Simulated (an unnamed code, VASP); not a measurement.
# Two plane-wave programs on BeSe

File INCAR:

```
SYSTEM = BeSe
PREC     = Accurate       ! precision mode
ENCUT    = 600            ! plane-wave cutoff, eV
EDIFF    = 1E-7           ! SCF threshold, eV
ISMEAR   = 0              ! smearing method
SIGMA    = 0.01           ! smearing width, eV
LREAL    = .FALSE.        ! projectors in reciprocal space
LASPH    = .TRUE.         ! aspherical terms in the spheres
NELM     = 100            ! most SCF steps
ALGO     = Normal         ! electronic algorithm
ISIF     = 3              ! what is computed and relaxed
LWAVE    = .FALSE.        ! write WAVECAR
LCHARG   = .FALSE.        ! write CHGCAR
IBRION   = 2              ! ionic algorithm
NSW      = 60             ! ionic steps
EDIFFG   = -0.005         ! ionic threshold
```

BeSe.cif

```cif
data_BeSe
_cell_length_a 5.07000000
_cell_length_b 5.07000000
_cell_length_c 5.07000000
_cell_angle_alpha 90.00000000
_cell_angle_beta 90.00000000
_cell_angle_gamma 90.00000000
_space_group_name_H-M_alt 'F-43m'
_space_group_name_Hall 'F -4 2 3'
_space_group_IT_number 216
loop_
_space_group_symop_operation_xyz
'x,y,z'
'y,-x,-z'
'-x,-y,z'
'-y,x,-z'
'x,-y,-z'
'y,x,z'
'-x,y,-z'
'-y,-x,z'
'z,x,y'
'-z,y,-x'
'z,-x,-y'
'-z,-y,x'
'-z,x,-y'
'z,y,x'
'-z,-x,y'
'z,-y,-x'
'y,z,x'
'-x,-z,y'
'-y,z,-x'
'x,-z,-y'
'-y,-z,x'
'x,z,y'
'y,-z,-x'
'-x,z,-y'
'x,y+1/2,z+1/2'
'y,-x+1/2,-z+1/2'
'-x,-y+1/2,z+1/2'
'-y,x+1/2,-z+1/2'
'x,-y+1/2,-z+1/2'
'y,x+1/2,z+1/2'
'-x,y+1/2,-z+1/2'
'-y,-x+1/2,z+1/2'
'z,x+1/2,y+1/2'
'-z,y+1/2,-x+1/2'
'z,-x+1/2,-y+1/2'
'-z,-y+1/2,x+1/2'
'-z,x+1/2,-y+1/2'
'z,y+1/2,x+1/2'
'-z,-x+1/2,y+1/2'
'z,-y+1/2,-x+1/2'
'y,z+1/2,x+1/2'
'-x,-z+1/2,y+1/2'
'-y,z+1/2,-x+1/2'
'x,-z+1/2,-y+1/2'
'-y,-z+1/2,x+1/2'
'x,z+1/2,y+1/2'
'y,-z+1/2,-x+1/2'
'-x,z+1/2,-y+1/2'
'x+1/2,y,z+1/2'
'y+1/2,-x,-z+1/2'
'-x+1/2,-y,z+1/2'
'-y+1/2,x,-z+1/2'
'x+1/2,-y,-z+1/2'
'y+1/2,x,z+1/2'
'-x+1/2,y,-z+1/2'
'-y+1/2,-x,z+1/2'
'z+1/2,x,y+1/2'
'-z+1/2,y,-x+1/2'
'z+1/2,-x,-y+1/2'
'-z+1/2,-y,x+1/2'
'-z+1/2,x,-y+1/2'
'z+1/2,y,x+1/2'
'-z+1/2,-x,y+1/2'
'z+1/2,-y,-x+1/2'
'y+1/2,z,x+1/2'
'-x+1/2,-z,y+1/2'
'-y+1/2,z,-x+1/2'
'x+1/2,-z,-y+1/2'
'-y+1/2,-z,x+1/2'
'x+1/2,z,y+1/2'
'y+1/2,-z,-x+1/2'
'-x+1/2,z,-y+1/2'
'x+1/2,y+1/2,z'
'y+1/2,-x+1/2,-z'
'-x+1/2,-y+1/2,z'
'-y+1/2,x+1/2,-z'
'x+1/2,-y+1/2,-z'
'y+1/2,x+1/2,z'
'-x+1/2,y+1/2,-z'
'-y+1/2,-x+1/2,z'
'z+1/2,x+1/2,y'
'-z+1/2,y+1/2,-x'
'z+1/2,-x+1/2,-y'
'-z+1/2,-y+1/2,x'
'-z+1/2,x+1/2,-y'
'z+1/2,y+1/2,x'
'-z+1/2,-x+1/2,y'
'z+1/2,-y+1/2,-x'
'y+1/2,z+1/2,x'
'-x+1/2,-z+1/2,y'
'-y+1/2,z+1/2,-x'
'x+1/2,-z+1/2,-y'
'-y+1/2,-z+1/2,x'
'x+1/2,z+1/2,y'
'y+1/2,-z+1/2,-x'
'-x+1/2,z+1/2,-y'
loop_
_atom_site_label
_atom_site_type_symbol
_atom_site_symmetry_multiplicity
_atom_site_Wyckoff_symbol
_atom_site_fract_x
_atom_site_fract_y
_atom_site_fract_z
_atom_site_occupancy
Se1 Se 4 c 0.2500000000 0.2500000000 0.2500000000 1
Be1 Be 4 a 0.0000000000 0.0000000000 0.0000000000 1
```

Contents of KPOINTS:

```
regular mesh
0
G
  5 5 5
  0 0 0
```

The input POSCAR:

```
Se Be
 1.0000000000000000
     5.0700000000000003    0.0000000000000000    0.0000000000000000
     0.0000000000000000    5.0700000000000003    0.0000000000000000
     0.0000000000000000    0.0000000000000000    5.0700000000000003
 Se  Be 
   4   4
Cartesian
  1.2675000000000001  1.2675000000000001  1.2675000000000001
  1.2675000000000001  3.8025000000000002  3.8025000000000002
  3.8025000000000002  3.8025000000000002  1.2675000000000001
  3.8025000000000002  1.2675000000000001  3.8025000000000002
  0.0000000000000000  0.0000000000000000  0.0000000000000000
  0.0000000000000000  2.5350000000000001  2.5350000000000001
  2.5350000000000001  0.0000000000000000  2.5350000000000001
  2.5350000000000001  2.5350000000000001  0.0000000000000000
```

Contents of input.yaml:

```yaml
crystal:
  lattice:
    - [5.07, 0.0, 0.0]
    - [0.0, 5.07, 0.0]
    - [0.0, 0.0, 5.07]
  atoms:
    - { symbol: Se, position: [0.25, 0.25, 0.25] }
    - { symbol: Se, position: [0.25, 0.75, 0.75] }
    - { symbol: Se, position: [0.75, 0.75, 0.25] }
    - { symbol: Se, position: [0.75, 0.25, 0.75] }
    - { symbol: Be, position: [0.0, 0.0, 0.0] }
    - { symbol: Be, position: [0.0, 0.5, 0.5] }
    - { symbol: Be, position: [0.5, 0.0, 0.5] }
    - { symbol: Be, position: [0.5, 0.5, 0.0] }
hamiltonian:
  xc: lda
  pseudopotentials: { kind: paw }
kpoints:
  mp_grid: { grid: [5, 5, 5] }
scf:
  occupations: { method: gaussian, width: 0.01 }
output:
  forces: true
  stress: true
  eigenvalues: true
  write_density: true
  write_potential: true
  elf: true
  volumetric_format: npy
relax:
  f_tol: 0.01
  max_steps: 40
  cell: { stress_tol: 0.05 }
```

Alike in both runs: task relaxation of cell and atoms; functional LDA; k mesh 5 × 5 × 5; occupations gaussian, width 0.01 eV; no spin polarisation.

```csv
,VASP,unnamed code
version,VASP 6.6.1,unnamed code
potentials or method,"VASP PAW LDA potentials, release 64 (Se, Be_sv)",unnamed-code PAW
plane-wave cutoff (eV),600,420
valence electrons in the cell,40,72
```

```tsv
	VASP	unnamed code	unnamed code less VASP
gap on the k mesh at the Fermi level, each at its own relaxed structure (eV)	2.40	2.40	+0.003
relaxed volume (Å³/atom)	16.47	16.40	-0.068
relaxed cell length with the largest relative difference (Å)	5.088	5.081	-0.0070
```

The two sets of potentials don't hold the same shells in valence.

Caveats: an odd mesh through Γ misses points on the zone boundary, where band edges often lie (VASP); odd divisions of the mesh miss points on the zone boundary, where band edges often lie, so the gap on the mesh can be too wide (unnamed code); the plane-wave basis is chosen anew once the cell has moved, so the energies of steps on either side of that aren't comparable (unnamed code); the PAW data sets come from PBE, with cores solved anew for the run's functional, which leaves a small shift of forces and pressure (unnamed code).

Time and hardware:

|  | VASP | unnamed code |
| --- | --- | --- |
| wall time | not given | 7.2 s |
| run on | 1 core | 4 threads |
| processor | AMD EPYC 9R45 (Zen 5) | Arm Neoverse V1 |
| launch command | `mpirun -np 1 vasp_std > vasp.out` | `dft run input.yaml --threads 4 --pin off --max-ram 11264MiB --backend cpu --events-out ev --progress --plain --runs-dir out` |

Each run was timed once on a host shared with other jobs, which can slow it. The unnamed code's time covers its whole relaxation, of 4 steps. The unnamed code was a development build. These times show the scale of the cost.
